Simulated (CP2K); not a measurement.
# Au (Fm-3m) in CP2K: further runs

The runs below take Au through relaxation of cell and atoms, with RPBE+D4, RPBE+D3(BJ).

Everything below comes from runs of CP2K 2026.2. Logs are shortened: lines on timing, memory, paths and dates and some standing lists are left out, and cuts for length are marked.

## (1) The structure

The structure is cubic, space group Fm-3m (No. 225). Conventional cell: a = 4.070 Å, b = 4.070 Å, c = 4.070 Å, α = 90.00°, β = 90.00°, γ = 90.00°. Au (site symmetry m-3m) has 12 Au at 2.88 Å as nearest neighbours.

## (2) Relaxation of cell and atoms, RPBE+D4

au_vcrelax.inp reads:

```
&GLOBAL
  PROJECT au_vcrelax
  RUN_TYPE CELL_OPT
  PRINT_LEVEL LOW
&END GLOBAL
&FORCE_EVAL
  METHOD QS
  STRESS_TENSOR ANALYTICAL
  &DFT
    BASIS_SET_FILE_NAME BASIS_MOLOPT_UZH
    POTENTIAL_FILE_NAME POTENTIAL_UZH
    &MGRID
      CUTOFF 500
      REL_CUTOFF 60
      NGRIDS 5
    &END MGRID
    &QS
      METHOD GPW
      EPS_DEFAULT 1.0E-10
      EXTRAPOLATION USE_PREV_P
    &END QS
    &KPOINTS
      SCHEME MONKHORST-PACK 11 11 11
      GAMMA_CENTERED T
    &END KPOINTS
    &SCF
      SCF_GUESS ATOMIC
      EPS_SCF 1.0E-6
      MAX_SCF 100
      ADDED_MOS 11
      CHOLESKY OFF
      EPS_EIGVAL 1.0E-7
      &DIAGONALIZATION ON
        ALGORITHM STANDARD
      &END DIAGONALIZATION
      &MIXING ON
        METHOD BROYDEN_MIXING
        ALPHA 0.4
        BETA 1.5
        NBUFFER 8
      &END MIXING
      &SMEAR ON
        METHOD FERMI_DIRAC
        ELECTRONIC_TEMPERATURE [K] 580.226
      &END SMEAR
    &END SCF
    &XC
      &XC_FUNCTIONAL
        &GGA_X_RPBE
        &END GGA_X_RPBE
        &GGA_C_PBE
        &END GGA_C_PBE
      &END XC_FUNCTIONAL
      &VDW_POTENTIAL
        POTENTIAL_TYPE PAIR_POTENTIAL
        &PAIR_POTENTIAL
          TYPE DFTD4
          REFERENCE_FUNCTIONAL RPBE
          D4_CUTOFF 20
        &END PAIR_POTENTIAL
      &END VDW_POTENTIAL
    &END XC
    &PRINT
      &KPOINTS ON
      &END KPOINTS
      &MULLIKEN ON
        &EACH
          CELL_OPT 0
        &END EACH
        ADD_LAST NUMERIC
      &END MULLIKEN
      &MO ON
        ENERGIES T
        OCCUPATION_NUMBERS T
        &EACH
          QS_SCF 0
          CELL_OPT 0
        &END EACH
        ADD_LAST NUMERIC
      &END MO
    &END PRINT
  &END DFT
  &SUBSYS
    &CELL
      A 2.8779245994 0.0000000000 0.0000000000
      B 1.4389622997 2.4923558133 0.0000000000
      C 1.4389622997 0.8307852711 2.3498155956
      PERIODIC XYZ
    &END CELL
    &COORD
      SCALED
      Au  0.0000000000 0.0000000000 0.0000000000
    &END COORD
    &KIND Au
      BASIS_SET TZVP-MOLOPT-PBE-GTH-q11
      POTENTIAL GTH-PBE-q11
    &END KIND
    &PRINT
      &ATOMIC_COORDINATES ON
      &END ATOMIC_COORDINATES
      &CELL ON
      &END CELL
    &END PRINT
  &END SUBSYS
  &PRINT
    &FORCES ON
    &END FORCES
    &STRESS_TENSOR ON
    &END STRESS_TENSOR
  &END PRINT
&END FORCE_EVAL
&MOTION
  &CELL_OPT
    OPTIMIZER BFGS
    MAX_ITER 40
    MAX_FORCE [eV*angstrom^-1] 0.03
    RMS_FORCE [eV*angstrom^-1] 0.03
    MAX_DR 1.0E-2
    RMS_DR 1.0E-2
    EXTERNAL_PRESSURE [bar] 0.0
    PRESSURE_TOLERANCE [bar] 200
    KEEP_SPACE_GROUP T
  &END CELL_OPT
  &PRINT
    &TRAJECTORY ON
    &END TRAJECTORY
    &CELL ON
    &END CELL
    &FORCES ON
    &END FORCES
    &STRESS ON
    &END STRESS
    &RESTART OFF
    &END RESTART
    &RESTART_HISTORY OFF
    &END RESTART_HISTORY
  &END PRINT
&END MOTION
```

Potentials or basis: POTENTIAL_UZH Au GTH-PBE-q11; TZVP-MOLOPT-PBE-GTH basis.

Command:

```
OMP_NUM_THREADS=1 cp2k.psmp -i au_vcrelax.inp -o au_vcrelax.out
```

au_vcrelax.out:

```text

 CP2K| version string:                                       CP2K version 2026.2
 CP2K| Input file name                                            au_vcrelax.inp

 GLOBAL| Force Environment number                                              1
 GLOBAL| Basis set file name                                    BASIS_MOLOPT_UZH
 GLOBAL| Potential file name                                       POTENTIAL_UZH
 GLOBAL| MM Potential file name                                     MM_POTENTIAL
 GLOBAL| Coordinate file name                                      __STD_INPUT__
 GLOBAL| Method name                                                        CP2K
 GLOBAL| Project name                                                 au_vcrelax
 GLOBAL| Run type                                                       CELL_OPT
 GLOBAL| FFT library                                                       FFTW3
 GLOBAL| Diagonalization library                                       ScaLAPACK
 GLOBAL| Cholesky decomposition library                                ScaLAPACK
 GLOBAL| DGEMM library                                                      BLAS
 GLOBAL| Direct generalized diagonalization requested                          F
 GLOBAL| Matrix multiplication library                                 ScaLAPACK
 GLOBAL| Global print level                                                  LOW
 GLOBAL| Total number of message passing processes                             1
 GLOBAL| Number of threads for this process                                    1
 GLOBAL| CPU model name                                                  UNKNOWN

 CELL| Volume [angstrom^3]:                                            16.854786
 CELL| Vector a [angstrom]:       2.878     0.000     0.000   |a| =     2.877925
 CELL| Vector b [angstrom]:       1.439     2.492     0.000   |b| =     2.877925
 CELL| Vector c [angstrom]:       1.439     0.831     2.350   |c| =     2.877925
 CELL| Angle (b,c), alpha [degree]:                                    60.000000
 CELL| Angle (a,c), beta  [degree]:                                    60.000000
 CELL| Angle (a,b), gamma [degree]:                                    60.000000
 CELL| Numerically orthorhombic:                                              NO
 CELL| Periodicity                                                           XYZ

 CELL_REF| Volume [angstrom^3]:                                        16.854786
 CELL_REF| Vector a [angstrom     2.878     0.000     0.000   |a| =     2.877925
 CELL_REF| Vector b [angstrom     1.439     2.492     0.000   |b| =     2.877925
 CELL_REF| Vector c [angstrom     1.439     0.831     2.350   |c| =     2.877925
 CELL_REF| Angle (b,c), alpha [degree]:                                60.000000
 CELL_REF| Angle (a,c), beta  [degree]:                                60.000000
 CELL_REF| Angle (a,b), gamma [degree]:                                60.000000
 CELL_REF| Numerically orthorhombic:                                          NO
 CELL_REF| Periodicity                                                       XYZ
[... 9 lines left out ...]
 TOTAL NUMBERS AND MAXIMUM NUMBERS

[... 481 lines left out ...]
 OPT| Pressure tolerance [bar]                                    200.0000000000
 OPT| Pressure is converged                                                   NO
 OPT| **************************************************************************
[... 217 lines left out ...]
 OPT| **************************************************************************
 OPT| Step number                                                              4
 OPT| Optimization method                                                   BFGS
 OPT| Total energy [hartree]                                      -33.1986391058
 OPT| Internal pressure [bar]                                       4.2442821417
 OPT| Effective energy change [hartree]                             0.0000002084
 OPT| Predicted energy change [hartree]                            -0.0000000295
 OPT| Scaling factor                                                0.0000000000
 OPT| Step size                                                     0.0005293462
 OPT| Trust radius                                                  0.4724315332
 OPT| Decrease in energy                                                      NO
 OPT|
 OPT| Maximum step size                                             0.0005293462
 OPT| Convergence limit for maximum step size                       0.0100000000
 OPT| Maximum step size is converged                                         YES
 OPT|
 OPT| RMS step size                                                 0.0002820730
 OPT| Convergence limit for RMS step size                           0.0100000000
 OPT| RMS step size is converged                                             YES
 OPT|
 OPT| Maximum gradient                                              0.0000003807
 OPT| Convergence limit for maximum gradient                        0.0005834072
 OPT| Maximum gradient is converged                                          YES
 OPT|
 OPT| RMS gradient                                                  0.0000002029
 OPT| Convergence limit for RMS gradient                            0.0005834072
 OPT| RMS gradient is converged                                              YES
 OPT|
 OPT| Pressure deviation [bar]                                      4.2442821417
 OPT| Pressure tolerance [bar]                                    200.0000000000
 OPT| Pressure is converged                                                  YES
 OPT| **************************************************************************

 *******************************************************************************
 ***                    GEOMETRY OPTIMIZATION COMPLETED                      ***
 *******************************************************************************

 write_final_structure: Optimization converged, writing XYZ file gladly:
  au_vcrelax-FINAL-1_4.xyz

 write_final_structure: Optimization converged, writing CIF file gladly:
  au_vcrelax-FINAL-1_4.cif

 write_final_structure: Done!

                    Reevaluating energy at the minimum

 CELL| Volume [angstrom^3]:                                            17.564795
 CELL| Vector a [angstrom]:       2.909     0.000     0.000   |a| =     2.909122
 CELL| Vector b [angstrom]:       1.439     2.528     0.000   |b| =     2.909171
 CELL| Vector c [angstrom]:       1.439     0.831     2.388   |c| =     2.909193
 CELL| Angle (b,c), alpha [degree]:                                    60.472633
 CELL| Angle (a,c), beta  [degree]:                                    60.355259
 CELL| Angle (a,b), gamma [degree]:                                    60.355002
 CELL| Numerically orthorhombic:                                              NO
 CELL| Periodicity                                                           XYZ
[... 342 lines left out ...]
 MO|      6               0.334695               9.107509               2.000000
[... 9 lines left out ...]
 MO|     16               1.835271              49.940252               0.000000
 MO|     17               1.876921              51.073619               0.000000
 MO| Sum:                                                              12.000000
 MO| E(Fermi):            0.373004 a.u.         10.149949 eV

 [... the levels of further k-points ...]

 !-----------------------------------------------------------------------------!
                     Mulliken Population Analysis

 #  Atom  Element  Kind  Atomic population                           Net charge
       1     Au       1         11.000000                              0.000000
 # Total charge                             11.000000                  0.000000

 !-----------------------------------------------------------------------------!

 ENERGY| Total FORCE_EVAL ( QS ) energy [hartree]            -33.198639105831020
```

Wall time 7.5 min (1 thread of Arm Neoverse V2, shared host); peak memory 0.37 GiB.

Results:

```
Free energy                            : -903.3809 eV
Relaxed volume                         : 17.56 Å³/atom
Relaxed cell                           : a = 2.909 Å, b = 2.909 Å, c = 2.909 Å, α = 60.47°, β = 60.36°, γ = 60.36°
Space group after relaxing (to 0.05 Å) : Fm-3m (No. 225)
Energy gained by relaxing              : 15.4 meV/atom
Ionic steps                            : 6
Pressure after relaxing                : 0.0 GPa
Band gap on the k mesh                 : none (metal or under the smearing width)
```

Step by step:
```tsv
step	energy change (eV)	largest force (eV/Å)	volume (Å³)
1	0.0000	0.0000	16.85
2	-0.0028	0.0000	16.92
3	-0.0154	0.0000	17.50
4	-0.0154	0.0000	17.56
5	-0.0154	0.0000	17.56
6	-0.0154	0.0000	17.56
```

Final structure:
```xyz
1
Lattice="2.9091 0.0000 0.0000 1.4389 2.5284 0.0000 1.4389 0.8308 2.3880" Properties=species:S:1:pos:R:3 pbc="T T T"
Au    0.0000    0.0000    0.0000
```

Levels at points of the mesh, in eV from the Fermi level:
```
           k point  band 2  band 3  band 4  band 5  band 6  band 7  band 8  band 9
(0.00, 0.00, 0.00)   -4.76   -4.74   -4.67   -3.30   -3.29   16.43   19.83   19.89
```

Caveat: with these potentials and basis sets, volumes of gold and of layered tellurides can stand 1.5 % and more from those of plane-wave programs; the potentials were made for another functional, which shifts forces and pressure; the basis of atomic orbitals isn't converged, which shifts pressures, moduli and gaps; the run breaks the cell's symmetry a little; pairwise dispersion overbinds metals, which lowers pressure and volume.

## (3) Relaxation of cell and atoms, RPBE+D3(BJ)

au_vcrelax.inp, as its differences from that of step 2:

```diff
@@ -14,3 +14,3 @@
       REL_CUTOFF 60
-      NGRIDS 5
+      NGRIDS 4
     &END MGRID
@@ -56,5 +56,7 @@
         &PAIR_POTENTIAL
-          TYPE DFTD4
+          TYPE DFTD3(BJ)
           REFERENCE_FUNCTIONAL RPBE
-          D4_CUTOFF 20
+          PARAMETER_FILE_NAME dftd3.dat
+          R_CUTOFF 20
+          D3_REFERENCE_CODE T
         &END PAIR_POTENTIAL
@@ -90,3 +92,2 @@
     &COORD
-      SCALED
       Au  0.0000000000 0.0000000000 0.0000000000
@@ -102,2 +103,4 @@
       &END CELL
+      &SYMMETRY ON
+      &END SYMMETRY
     &END PRINT
@@ -115,4 +118,4 @@
     MAX_ITER 40
-    MAX_FORCE [eV*angstrom^-1] 0.03
-    RMS_FORCE [eV*angstrom^-1] 0.03
+    MAX_FORCE [eV*angstrom^-1] 0.05
+    RMS_FORCE [eV*angstrom^-1] 0.05
     MAX_DR 1.0E-2
@@ -120,3 +123,3 @@
     EXTERNAL_PRESSURE [bar] 0.0
-    PRESSURE_TOLERANCE [bar] 200
+    PRESSURE_TOLERANCE [bar] 300
     KEEP_SPACE_GROUP T
```

Potentials or basis: POTENTIAL_UZH Au GTH-PBE-q11; TZVP-MOLOPT-PBE-GTH basis.

Command:

```
OMP_NUM_THREADS=1 cp2k.psmp -i au_vcrelax.inp -o au_vcrelax.out
```

au_vcrelax.out:

```text

 CP2K| version string:                                       CP2K version 2026.2
 CP2K| Input file name                                            au_vcrelax.inp

 GLOBAL| Force Environment number                                              1
 GLOBAL| Basis set file name                                    BASIS_MOLOPT_UZH
 GLOBAL| Potential file name                                       POTENTIAL_UZH
 GLOBAL| MM Potential file name                                     MM_POTENTIAL
 GLOBAL| Coordinate file name                                      __STD_INPUT__
 GLOBAL| Method name                                                        CP2K
 GLOBAL| Project name                                                 au_vcrelax
 GLOBAL| Run type                                                       CELL_OPT
 GLOBAL| FFT library                                                       FFTW3
 GLOBAL| Diagonalization library                                       ScaLAPACK
 GLOBAL| Cholesky decomposition library                                ScaLAPACK
 GLOBAL| DGEMM library                                                      BLAS
[... 988 lines left out ...]

 MO| EIGENVALUES AND OCCUPATION NUMBERS FOR K POINT 2
 MO|
 MO|  Index      Eigenvalue [a.u.]        Eigenvalue [eV]             Occupation
 MO|      1               0.156739               4.265090               2.000000
 MO|      2               0.255161               6.943296               2.000000
 MO|      3               0.268278               7.300220               2.000000
 MO|      4               0.313068               8.519020               2.000000
 MO|      5               0.379617              10.329916               2.000000
 MO|      6               0.420033              11.429682               2.000000
[... 275 lines left out ...]
 MO|      6               0.421120              11.459264               2.000000
[... 9 lines left out ...]
 MO|     16               2.024957              55.101891               0.000000
 MO|     17               2.033160              55.325094               0.000000
 MO| Sum:                                                              12.000000
 MO| E(Fermi):            0.459335 a.u.         12.499149 eV

 [... the levels of further k-points ...]

 !-----------------------------------------------------------------------------!
                     Mulliken Population Analysis

 #  Atom  Element  Kind  Atomic population                           Net charge
       1     Au       1         11.000000                             -0.000000
 # Total charge                             11.000000                 -0.000000

 !-----------------------------------------------------------------------------!

 ENERGY| Total FORCE_EVAL ( QS ) energy [hartree]            -33.284996969822551
```

It took 11 min on 1 thread of Arm Neoverse V2, shared host; peak memory 0.44 GiB.

What came out:

| Quantity | Value |
| --- | --- |
| Free energy | -905.7308 eV |
| Relaxed volume | 15.36 Å³/atom |
| Relaxed cell | a = 2.809 Å, b = 2.809 Å, c = 2.809 Å, α = 58.92°, β = 59.19°, γ = 59.19° |
| Space group after relaxing (to 0.05 Å) | R-3m (No. 166) |
| Energy gained by relaxing | 107.5 meV/atom |
| Ionic steps | 7 |
| Pressure after relaxing | -0.1 GPa |
| Band gap on the k mesh | none (metal or under the smearing width) |

Step by step:
| step | energy change (eV) | largest force (eV/Å) | volume (Å³) |
| --- | --- | --- | --- |
| 1 | 0.0000 | 0.0000 | 16.85 |
| 2 | -0.0230 | 0.0000 | 16.67 |
| 3 | -0.0990 | 0.0000 | 15.04 |
| 4 | -0.1076 | 0.0000 | 15.42 |
| 5 | -0.1075 | 0.0000 | 15.36 |
| 6 | -0.1075 | 0.0000 | 15.36 |
| 7 | -0.1075 | 0.0000 | 15.36 |

Final structure:
```
Au
1.0
     2.80908    0.00000    0.00000
     1.43890    2.41286    0.00000
     1.43890    0.83071    2.26550
Au
1
Direct
  0.00000 0.00000 0.00000
```

Caveat: with these potentials and basis sets, volumes of gold and of layered tellurides can stand 1.5 % and more from those of plane-wave programs; the potentials were made for another functional, which shifts forces and pressure; the basis of atomic orbitals isn't converged, which shifts pressures, moduli and gaps; the run breaks the cell's symmetry a little; pairwise dispersion overbinds metals, which lowers pressure and volume. Spin-orbit coupling is left out, which matters for the levels of Au.
